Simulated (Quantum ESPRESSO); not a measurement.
# GaAs (Imm2) in Quantum ESPRESSO: reference runs

Aim: a first look at GaAs with PBE, on the cell as given, and energy against volume gives the equilibrium volume and stiffness.

Everything below comes from runs of Quantum ESPRESSO 7.5. Logs are shortened: lines on timing, memory, paths and dates and some standing lists are left out, and cuts for length are marked.

## (1) The structure

It takes space group Imm2 (No. 44, orthorhombic). The conventional cell has a = 4.956 Å, b = 5.263 Å, c = 2.970 Å, α = 90.00°, β = 90.00°, γ = 90.00°. As (site symmetry mm2) is surrounded by 4 Ga at 2.67 to 2.69 Å and 2 As at 2.97 Å. Ga (site symmetry mm2) is surrounded by 4 As at 2.67 to 2.69 Å and 2 Ga at 2.97 Å.

Measurements of this composition are mostly on another form, of space group No. 216.

## (2) Single point, PBE

Contents of pw.in:

```
&CONTROL
  calculation = 'scf'
  prefix = 'pwscf'
  outdir = './tmp'
  pseudo_dir = './pseudo'
  tprnfor = .true.
  tstress = .true.
  disk_io = 'low'
/
&SYSTEM
  ibrav = 0
  celldm(1) = 8
  nat = 2
  ntyp = 2
  ecutwfc = 70
  ecutrho = 560
  nbnd = 15
  occupations = 'smearing'
  smearing = 'fd'
  degauss = 0.00367493
/
&ELECTRONS
  conv_thr = 4d-10
  electron_maxstep = 120
  mixing_beta = 0.5
/
ATOMIC_SPECIES
As    74.9216 As.pbe-n-rrkjus_psl.0.2.UPF
Ga    69.7230 Ga.pbe-dn-kjpaw_psl.1.0.0.UPF
CELL_PARAMETERS alat
 -0.5853544778911   0.6216499751353   0.3507409638508
  0.5853544778911  -0.6216499751353   0.3507409638508
  0.5853544778911   0.6216499751353  -0.3507409638508
ATOMIC_POSITIONS crystal
As     0.9524160000    0.9524160000    0.0000000000
Ga     0.6020630000    0.1020630000    0.5000000000
K_POINTS automatic
10 10 10 0 0 0
```

Contents of pp_density.in:

```
&INPUTPP
  prefix = 'pwscf'
  outdir = './tmp'
  filplot = 'density.dat'
  plot_num = 0
/
&PLOT
  nfile = 1
  filepp(1) = 'density.dat'
  iflag = 3
  output_format = 6
  fileout = 'density.cube'
/
```

Contents of pp_potential.in:

```
&INPUTPP
  prefix = 'pwscf'
  outdir = './tmp'
  filplot = 'potential.dat'
  plot_num = 11
/
&PLOT
  nfile = 1
  filepp(1) = 'potential.dat'
  iflag = 3
  output_format = 6
  fileout = 'potential.cube'
/
```

Potentials or basis: SSSP 1.3 efficiency PBE.

On the command line:

```
OMP_NUM_THREADS=1 mpirun -n 2 pw.x -nk 2 -in pw.in > pw.out
OMP_NUM_THREADS=1 mpirun -n 1 pp.x -in pp_density.in > pp_density.out
OMP_NUM_THREADS=1 mpirun -n 1 pp.x -in pp_potential.in > pp_potential.out
```

pw.out:

```text
This program is part of the open-source Quantum ESPRESSO suite
     for quantum simulation of materials; please cite
         "P. Giannozzi et al., J. Phys.:Condens. Matter 21 395502 (2009);
         "P. Giannozzi et al., J. Phys.:Condens. Matter 29 465901 (2017);
         "P. Giannozzi et al., J. Chem. Phys. 152 154105 (2020);
     in publications or presentations arising from this work. More details at

     file Ga.pbe-dn-kjpaw_psl.1.0.0.UPF: wavefunction(s)  4S renormalized
     Message from routine setup:
     using ibrav=0 with symmetry is DISCOURAGED, use correct ibrav instead

     K-points division:     npool     =       2
     Subspace diagonalization in iterative solution of the eigenvalue problem:
     a serial algorithm will be used

     G-vector sticks info
     --------------------
     sticks:   dense  smooth     PW     G-vecs:    dense   smooth      PW
     Sum        1703     851    293                58479    20673    4189

     Using Slab Decomposition

     bravais-lattice index     =            0
     lattice parameter (alat)  =       8.0000  a.u.
     unit-cell volume          =     261.3854 (a.u.)^3
     number of atoms/cell      =            2
     number of atomic types    =            2
     number of electrons       =        18.00
     number of Kohn-Sham states=           15
     kinetic-energy cutoff     =      70.0000  Ry
     charge density cutoff     =     560.0000  Ry
     scf convergence threshold =      4.0E-10
     mixing beta               =       0.5000
     number of iterations used =            8  plain     mixing
     Exchange-correlation= SLA  PW   PBX  PBC
                           (   1   4   3   4   0   0   0)

     celldm(1)=   8.000000  celldm(2)=   0.000000  celldm(3)=   0.000000
     celldm(4)=   0.000000  celldm(5)=   0.000000  celldm(6)=   0.000000

     crystal axes: (cart. coord. in units of alat)
               a(1) = (  -0.585354   0.621650   0.350741 )
               a(2) = (   0.585354  -0.621650   0.350741 )
               a(3) = (   0.585354   0.621650  -0.350741 )

     reciprocal axes: (cart. coord. in units 2 pi/alat)
               b(1) = (  0.000000  0.804311  1.425553 )
               b(2) = (  0.854183 -0.000000  1.425553 )
               b(3) = (  0.854183  0.804311  0.000000 )

     PseudoPot. # 1 for As read from file:
     As.pbe-n-rrkjus_psl.0.2.UPF
     Pseudo is Ultrasoft + core correction, Zval =  5.0
     Generated using "atomic" code by A. Dal Corso  v.5.0.99 svn rev. 10869
     Using radial grid of 1209 points,  4 beta functions with:
                l(1) =   0
                l(2) =   0
                l(3) =   1
                l(4) =   1
     Q(r) pseudized with 0 coefficients

     PseudoPot. # 2 for Ga read from file:
     Ga.pbe-dn-kjpaw_psl.1.0.0.UPF
     Pseudo is Projector augmented-wave + core cor, Zval = 13.0
     Generated using "atomic" code by A. Dal Corso  v.5.1
     Shape of augmentation charge: PSQ
     Using radial grid of 1205 points,  6 beta functions with:
                l(1) =   0
                l(2) =   0
                l(3) =   1
                l(4) =   1
                l(5) =   2
                l(6) =   2
     Q(r) pseudized with 0 coefficients

     atomic species   valence    mass     pseudopotential
     As                5.00    74.92160     As( 1.00)
     Ga               13.00    69.72300     Ga( 1.00)

      4 Sym. Ops. (no inversion) found

   Cartesian axes

     site n.     atom                  positions (alat units)
         1        As     tau(   1) = (   0.0000000   0.0000000   0.6681026  )
         2        Ga     tau(   2) = (   0.0000000   0.6216500   0.0715953  )

     number of k points=   171  Fermi-Dirac smearing, width (Ry)=  0.0037

     Number of k-points >= 100: set verbosity='high' to print them.

     Dense  grid:    58479 G-vectors     FFT dimensions: (  60,  60,  60)

     Smooth grid:    20673 G-vectors     FFT dimensions: (  40,  40,  40)

     Initial potential from superposition of free atoms

     starting charge      17.9968, renormalised to      18.0000
     Starting wfcs are   13 randomized atomic wfcs +    2 random wfcs
     Checking if some PAW data can be deallocated...

     Self-consistent Calculation

     iteration #  1     ecut=    70.00 Ry     beta= 0.50
     Davidson diagonalization with overlap
     ethr =  1.00E-02,  avg # of iterations =  6.0

     Threshold (ethr) on eigenvalues was too large:
     Diagonalizing with lowered threshold

     Davidson diagonalization with overlap
     ethr =  1.04E-04,  avg # of iterations =  8.4

     total energy              =    -296.11927842 Ry
     estimated scf accuracy    <       0.01867617 Ry

     iteration #  2     ecut=    70.00 Ry     beta= 0.50
     Davidson diagonalization with overlap
     ethr =  1.04E-04,  avg # of iterations =  2.2

     total energy              =    -296.12335250 Ry
     estimated scf accuracy    <       0.00294619 Ry

     iteration #  3     ecut=    70.00 Ry     beta= 0.50
     Davidson diagonalization with overlap
     ethr =  1.64E-05,  avg # of iterations =  6.1

     total energy              =    -296.12465482 Ry
     estimated scf accuracy    <       0.00135059 Ry

     iteration #  4     ecut=    70.00 Ry     beta= 0.50
     Davidson diagonalization with overlap
     ethr =  7.50E-06,  avg # of iterations =  2.4

     total energy              =    -296.12479504 Ry
     estimated scf accuracy    <       0.00047445 Ry

     iteration #  5     ecut=    70.00 Ry     beta= 0.50
     Davidson diagonalization with overlap
     ethr =  2.64E-06,  avg # of iterations =  4.1

     total energy              =    -296.12487231 Ry
     estimated scf accuracy    <       0.00000311 Ry

     iteration #  6     ecut=    70.00 Ry     beta= 0.50
     Davidson diagonalization with overlap
     ethr =  1.73E-08,  avg # of iterations = 12.9

     total energy              =    -296.12491861 Ry
     estimated scf accuracy    <       0.00000908 Ry

     iteration #  7     ecut=    70.00 Ry     beta= 0.50
     Davidson diagonalization with overlap
     ethr =  1.73E-08,  avg # of iterations =  1.2

     total energy              =    -296.12491831 Ry
     estimated scf accuracy    <       0.00000315 Ry

     iteration #  8     ecut=    70.00 Ry     beta= 0.50
     Davidson diagonalization with overlap
     ethr =  1.73E-08,  avg # of iterations =  2.0

     total energy              =    -296.12491861 Ry
     estimated scf accuracy    <          7.6E-09 Ry

     iteration #  9     ecut=    70.00 Ry     beta= 0.50
     Davidson diagonalization with overlap
     c_bands:  3 eigenvalues not converged
     ethr =  4.25E-11,  avg # of iterations = 13.3

     total energy              =    -296.12491895 Ry
     estimated scf accuracy    <       0.00000031 Ry

     iteration # 10     ecut=    70.00 Ry     beta= 0.50
     Davidson diagonalization with overlap
     ethr =  4.25E-11,  avg # of iterations =  5.8

     total energy              =    -296.12491873 Ry
     estimated scf accuracy    <       0.00000067 Ry

     iteration # 11     ecut=    70.00 Ry     beta= 0.50
     Davidson diagonalization with overlap
     ethr =  4.25E-11,  avg # of iterations =  5.8

     End of self-consistent calculation

     Number of k-points >= 100: set verbosity='high' to print the bands.

     the Fermi energy is     8.8668 ev

!    total energy              =    -296.12491881 Ry
     estimated scf accuracy    <          1.7E-10 Ry
     smearing contrib. (-TS)   =      -0.00069156 Ry
     internal energy E=F+TS    =    -296.12422725 Ry

     The total energy is F=E-TS. E is the sum of the following terms:
     one-electron contribution =    -105.70251097 Ry
     hartree contribution      =      69.40656957 Ry
     xc contribution           =     -47.33180862 Ry
     ewald contribution        =    -101.31056602 Ry
     one-center paw contrib.   =    -111.18591121 Ry

     convergence has been achieved in  11 iterations

     Forces acting on atoms (cartesian axes, Ry/au):

     atom    1 type  1   force =    -0.00000000   -0.00000000   -0.00058280
     atom    2 type  2   force =     0.00000000    0.00000000    0.00058280

     Total force =     0.000824     Total SCF correction =     0.000002

     Computing stress (Cartesian axis) and pressure

          total   stress  (Ry/bohr**3)                   (kbar)     P=       -1.80
   0.00002919  -0.00000000  -0.00000000            4.29       -0.00       -0.00
   0.00000000  -0.00006205   0.00000000            0.00       -9.13        0.00
   0.00000000  -0.00000000  -0.00000386            0.00       -0.00       -0.57

=------------------------------------------------------------------------------=
   JOB DONE.
=------------------------------------------------------------------------------=
```

Wall time 1.9 min (2 MPI ranks of Arm Neoverse V1, shared host); peak memory 0.46 GiB.

What came out:

- Free energy: -4028.9848 eV
- Pressure: -0.2 GPa
- Largest force: 0.015 eV/Å
- Band gap on the k mesh: none (metal or under the smearing width)

Forces on the atoms (eV/Å):
```
As   0.000  0.000 -0.015
Ga   0.000  0.000  0.015
```

Levels at points of the mesh, in eV from the Fermi level:
| k point | band 5 | band 6 | band 7 | band 8 | band 9 | band 10 | band 11 | band 12 | band 13 | band 14 |
| --- | --- | --- | --- | --- | --- | --- | --- | --- | --- | --- |
| (0.00, 0.00, 0.00) | -14.83 | -13.40 | -3.02 | -2.27 | -1.91 | 3.99 | 4.31 | 7.70 | 8.66 | 9.26 |
| (0.00, 0.00, -0.50) | -14.83 | -11.93 | -8.61 | -0.35 | 2.01 | 2.79 | 3.00 | 4.12 | 8.23 | 9.21 |
| (0.00, -0.50, 0.00) | -14.80 | -9.70 | -5.72 | -2.68 | -2.04 | -1.89 | 3.33 | 4.33 | 7.03 | 9.20 |
| (0.00, -0.50, -0.50) | -14.80 | -9.84 | -6.19 | -1.93 | -1.32 | -0.83 | 2.14 | 3.46 | 4.92 | 9.79 |
| (-0.50, -0.50, -0.50) | -14.82 | -10.68 | -5.89 | -5.64 | -5.37 | 2.87 | 6.23 | 10.75 | 11.12 | 12.94 |

## (3) Single point, PBE, 18.20 Å³/atom

Edit pw.in of step 2 so:

```diff
@@ -7,3 +7,3 @@
   tstress = .true.
-  disk_io = 'low'
+  disk_io = 'nowf'
 /
@@ -11,3 +11,2 @@
   ibrav = 0
-  celldm(1) = 8
   nat = 2
@@ -29,6 +28,6 @@
 Ga    69.7230 Ga.pbe-dn-kjpaw_psl.1.0.0.UPF
-CELL_PARAMETERS alat
- -0.5853544778911   0.6216499751353   0.3507409638508
-  0.5853544778911  -0.6216499751353   0.3507409638508
-  0.5853544778911   0.6216499751353  -0.3507409638508
+CELL_PARAMETERS angstrom
+  -2.4274633567    2.5779806807    1.4545217806
+   2.4274633567   -2.5779806807    1.4545217806
+   2.4274633567    2.5779806807   -1.4545217806
 ATOMIC_POSITIONS crystal
```

Potentials or basis: SSSP 1.3 efficiency PBE.

On the command line:

```
OMP_NUM_THREADS=1 mpirun -n 2 pw.x -nk 2 -in pw.in > pw.out
```

It took 1.9 min on 2 MPI ranks of Arm Neoverse V1, shared host; peak memory 0.44 GiB.

It converged, with:

```
Free energy            : -4028.9543 eV
Pressure               : 4.4 GPa
Largest force          : 0.005 eV/Å
Band gap on the k mesh : none (metal or under the smearing width)
```

## (4) Single point, PBE, 18.59 Å³/atom

Edit pw.in of step 3 so:

```diff
@@ -29,5 +29,5 @@
 CELL_PARAMETERS angstrom
-  -2.4274633567    2.5779806807    1.4545217806
-   2.4274633567   -2.5779806807    1.4545217806
-   2.4274633567    2.5779806807   -1.4545217806
+  -2.4445587323    2.5961360723    1.4647652292
+   2.4445587323   -2.5961360723    1.4647652292
+   2.4445587323    2.5961360723   -1.4647652292
 ATOMIC_POSITIONS crystal
```

On the command line:

```
OMP_NUM_THREADS=1 mpirun -n 2 pw.x -nk 2 -in pw.in > pw.out
```

Run time: 2.2 min. Hardware: 2 MPI ranks of Arm Neoverse V1, shared host; peak memory 0.44 GiB.

It converged, with:

```yaml
Free_energy: -4028.9720 eV
Pressure: 2.7 GPa
Largest_force: 0.009 eV/Å
Band_gap_on_the_k_mesh: none (metal or under the smearing width)
```

## (5) Single point, PBE, 18.98 Å³/atom

Edit pw.in of step 4 so:

```diff
@@ -29,5 +29,5 @@
 CELL_PARAMETERS angstrom
-  -2.4445587323    2.5961360723    1.4647652292
-   2.4445587323   -2.5961360723    1.4647652292
-   2.4445587323    2.5961360723   -1.4647652292
+  -2.4614182908    2.6140410249    1.4748673776
+   2.4614182908   -2.6140410249    1.4748673776
+   2.4614182908    2.6140410249   -1.4748673776
 ATOMIC_POSITIONS crystal
```

On the command line:

```
OMP_NUM_THREADS=1 mpirun -n 2 pw.x -nk 2 -in pw.in > pw.out
```

Run time: 2.2 min. Hardware: 2 MPI ranks of Arm Neoverse V1, shared host; peak memory 0.44 GiB.

Results (log left out):

| Property | Result |
| --- | --- |
| Free energy | -4028.9819 eV |
| Pressure | 1.2 GPa |
| Largest force | 0.012 eV/Å |
| Band gap on the k mesh | none (metal or under the smearing width) |

(Continued in part 2 of 2.)
